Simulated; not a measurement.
Clean, relaxed (111) surface of GaP, space group F-43m (No. 216) (top face towards +c; atoms held fixed, by place in the list: 1, 2, 3, 4, 5, 6, 7, 8, 9, 10, 11, 12):

```
CELL_PARAMETERS angstrom
7.70157 0.00000 0.00000
-3.85079 6.66976 0.00000
0.00000 0.00000 24.07435
ATOMIC_POSITIONS crystal
P 0.50000 0.00000 0.35307
P 0.50000 0.50000 0.35307
P 0.00000 0.00000 0.35307
P 0.00000 0.50000 0.35307
Ga 0.16667 0.83333 0.38572
Ga 0.16667 0.33333 0.38572
Ga 0.66667 0.83333 0.38572
Ga 0.66667 0.33333 0.38572
P 0.66667 0.83333 0.48367
P 0.66667 0.33333 0.48367
P 0.16667 0.83333 0.48367
P 0.16667 0.33333 0.48367
Ga 0.33333 0.66667 0.51368
Ga 0.33333 0.16667 0.51368
Ga 0.83333 0.66667 0.51368
Ga 0.83333 0.16667 0.51368
P 0.83333 0.66667 0.61669
P 0.83333 0.16667 0.61669
P 0.33333 0.66667 0.61669
P 0.33333 0.16667 0.61669
Ga 0.50000 0.50000 0.64483
Ga 0.50000 0.00000 0.64483
Ga 0.00000 0.50000 0.64483
Ga 0.00000 0.00000 0.64483
```

Method: DFT PBE+D3(BJ), scalar-relativistic, plane waves, PAW. Cutoff 420 eV; k points 6×6×1 on the computed 24-atom cell (Γ-centred); Gaussian smearing, width 0.05 eV; no spin polarisation. A dipole correction removes the field between periodic images along c.

E_ads counts from the clean slab and the free adsorbate (spin-polarised where it has unpaired electrons); negative means bound. With the adsorbate the cell is lengthened along c to keep the vacuum.

(1) CO is put at the hollow (P-Ga) at (0.17, 0.33) site, one adsorbate per 51.4 Å². What structure does it relax to?

Each end is the local minimum or symmetric point that its start leads to. This ideal cut is polar: the work functions of its two faces differ by 2.7 eV. Real polar faces reconstruct or get covered, and then bind electron donors or acceptors far more weakly. The slab is only 7.1 Å thick, so the energies aren't converged with thickness.

## Answers

(1) E_ads = -0.53 eV. Contacts: C–Ga 2.82 Å. Bonds within the adsorbate: C–O 1.16 Å.

```xyz
26
Lattice="7.7016 0.0000 0.0000 -3.8508 6.6698 0.0000 0.0000 0.0000 27.2243" Properties=species:S:1:pos:R:3 pbc="T T T"
P     3.8508    0.0000    8.5000
P     1.9254    3.3349    8.5000
P     0.0000    0.0000    8.5000
P    -1.9254    3.3349    8.5000
Ga   -1.9254    5.5581    9.2860
Ga    0.0000    2.2233    9.2860
Ga    1.9254    5.5581    9.2860
Ga    3.8508    2.2233    9.2860
P     1.9254    5.5581   11.6442
P     3.8508    2.2233   11.6442
P    -1.9254    5.5581   11.6442
P     0.0000    2.2233   11.6442
Ga    0.0000    4.4416   12.3670
Ga    1.9212    1.1141   12.3670
Ga    3.8508    4.4465   12.4366
Ga    5.7804    1.1141   12.3670
P     3.8508    4.4465   14.9659
P     5.8109    1.1317   14.8035
P     0.0000    4.4064   14.8035
P     1.8906    1.1317   14.8035
Ga    1.8991    3.3197   15.6491
Ga    3.8508    0.0000   15.1481
Ga   -1.8991    3.3197   15.6491
Ga    0.0000    0.0304   15.6491
C     0.0000    2.2233   17.4198
O     0.0000    2.2233   18.5759
```

Cost: 3 runs of about 71 core-minutes in all, on Intel Xeon Platinum 8259CL (Skylake/Cascade Lake) (shared hosts).